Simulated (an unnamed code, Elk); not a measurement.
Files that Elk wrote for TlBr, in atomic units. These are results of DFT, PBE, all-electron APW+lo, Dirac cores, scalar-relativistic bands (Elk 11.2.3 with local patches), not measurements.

```
CELL_PARAMETERS angstrom
3.97000 0.00000 0.00000
0.00000 3.97000 0.00000
0.00000 0.00000 3.97000
ATOMIC_POSITIONS crystal
Tl 0.00000 0.00000 0.00000
Br 0.50000 0.50000 0.50000
```

The cell is COD entry 9008793, as deposited and not checked against the literature; nothing was relaxed. It is an old determination, and later ones may differ.

The runs use a Γ-centred 6×6×6 k mesh, Fermi–Dirac smearing of 0.0136 eV, R·Kmax = 8 on the mean sphere radius, lmax = 10, no spin polarisation; the unnamed code's LAPW agrees with Elk's plain run of this crystal within 0.15 eV in the gap (where the two part, Elk's levels and gaps are left out).

LINENGY.OUT

```
Species : 1 (Tl), atom : 1
 APW functions :
  l = 0, energy derivative = 0 :   0.1500000000    
  l = 1, energy derivative = 0 :   0.1500000000    
  l = 2, energy derivative = 0 :   0.1500000000    
  l = 3, energy derivative = 0 :   0.1500000000    
  l = 4, energy derivative = 0 :   0.1500000000    
  l = 5, energy derivative = 0 :   0.1500000000    
  l = 6, energy derivative = 0 :   0.1500000000    
  l = 7, energy derivative = 0 :   0.1500000000    
  l = 8, energy derivative = 0 :   0.1500000000    
  l = 9, energy derivative = 0 :   0.1500000000    
  l = 10, energy derivative = 0 :   0.1500000000    
 local-orbital functions :
  l.o. = 1, l = 0, energy derivative = 0 :   0.1500000000    
  l.o. = 1, l = 0, energy derivative = 1 :   0.1500000000    
  l.o. = 2, l = 1, energy derivative = 0 :   0.1500000000    
  l.o. = 2, l = 1, energy derivative = 1 :   0.1500000000    
  l.o. = 3, l = 2, energy derivative = 0 :   0.1500000000    
  l.o. = 3, l = 2, energy derivative = 1 :   0.1500000000    
  l.o. = 4, l = 1, energy derivative = 0 :   0.1500000000    
  l.o. = 4, l = 1, energy derivative = 0 :   -2.497167803    
  l.o. = 5, l = 2, energy derivative = 0 :   0.1500000000    
  l.o. = 5, l = 2, energy derivative = 0 :  -0.2687980328    
Species : 2 (Br), atom : 1
 APW functions :
  l = 0, energy derivative = 0 :   0.1500000000    
  l = 1, energy derivative = 0 :   0.1500000000    
  l = 2, energy derivative = 0 :   0.1500000000    
  l = 3, energy derivative = 0 :   0.1500000000    
  l = 4, energy derivative = 0 :   0.1500000000    
  l = 5, energy derivative = 0 :   0.1500000000    
  l = 6, energy derivative = 0 :   0.1500000000    
  l = 7, energy derivative = 0 :   0.1500000000    
  l = 8, energy derivative = 0 :   0.1500000000    
  l = 9, energy derivative = 0 :   0.1500000000    
  l = 10, energy derivative = 0 :   0.1500000000    
 local-orbital functions :
  l.o. = 1, l = 0, energy derivative = 0 :   0.1500000000    
  l.o. = 1, l = 0, energy derivative = 1 :   0.1500000000    
  l.o. = 2, l = 1, energy derivative = 0 :   0.1500000000    
  l.o. = 2, l = 1, energy derivative = 1 :   0.1500000000    
  l.o. = 3, l = 2, energy derivative = 0 :   0.1500000000    
  l.o. = 3, l = 2, energy derivative = 1 :   0.1500000000    
  l.o. = 4, l = 2, energy derivative = 0 :   0.1500000000    
  l.o. = 4, l = 2, energy derivative = 0 :   -2.093698385    
  l.o. = 5, l = 0, energy derivative = 0 :   0.1500000000    
  l.o. = 5, l = 0, energy derivative = 0 :  -0.3098177118    
  l.o. = 6, l = 2, energy derivative = 0 :   0.1500000000    
  l.o. = 6, l = 2, energy derivative = 1 :   0.1500000000    
  l.o. = 6, l = 2, energy derivative = 2 :   0.1500000000
```

EVALCORE.OUT

```
Species :    1 (Tl), atom :    1
 n =  1, l =  0, k =  1 :   -3141.492778    
 n =  2, l =  0, k =  1 :   -558.6351751    
 n =  2, l =  1, k =  1 :   -536.1327810    
 n =  2, l =  1, k =  2 :   -460.2049779    
 n =  3, l =  0, k =  1 :   -133.1162803    
 n =  3, l =  1, k =  1 :   -122.9907940    
 n =  3, l =  1, k =  2 :   -106.1096095    
 n =  3, l =  2, k =  2 :   -89.44572926    
 n =  3, l =  2, k =  3 :   -85.84144318    
 n =  4, l =  0, k =  1 :   -29.49426335    
 n =  4, l =  1, k =  1 :   -25.13475482    
 n =  4, l =  1, k =  2 :   -21.03040898    
 n =  4, l =  2, k =  2 :   -13.92794305    
 n =  4, l =  2, k =  3 :   -13.16227567    
 n =  4, l =  3, k =  3 :   -3.994167873    
 n =  4, l =  3, k =  4 :   -3.825028680    
 n =  5, l =  0, k =  1 :   -4.513524465    
Species :    2 (Br), atom :    1
 n =  1, l =  0, k =  1 :   -488.9093817    
 n =  2, l =  0, k =  1 :   -63.30459527    
 n =  2, l =  1, k =  1 :   -56.97013099    
 n =  2, l =  1, k =  2 :   -55.22436227    
 n =  3, l =  0, k =  1 :   -8.388428449    
 n =  3, l =  1, k =  1 :   -6.186144294    
 n =  3, l =  1, k =  2 :   -5.934997312
```

The reference level, the valence-band top, lies at 0.09206 Ha. How far below it, in eV, is the 4f5/2 level of the first atom?

111.19 eV.

Wall times with 2 atoms in the input: unnamed code, 15 s on one thread (processor not recorded). Some hosts were shared, so the times are rough. The unnamed code was a development build.
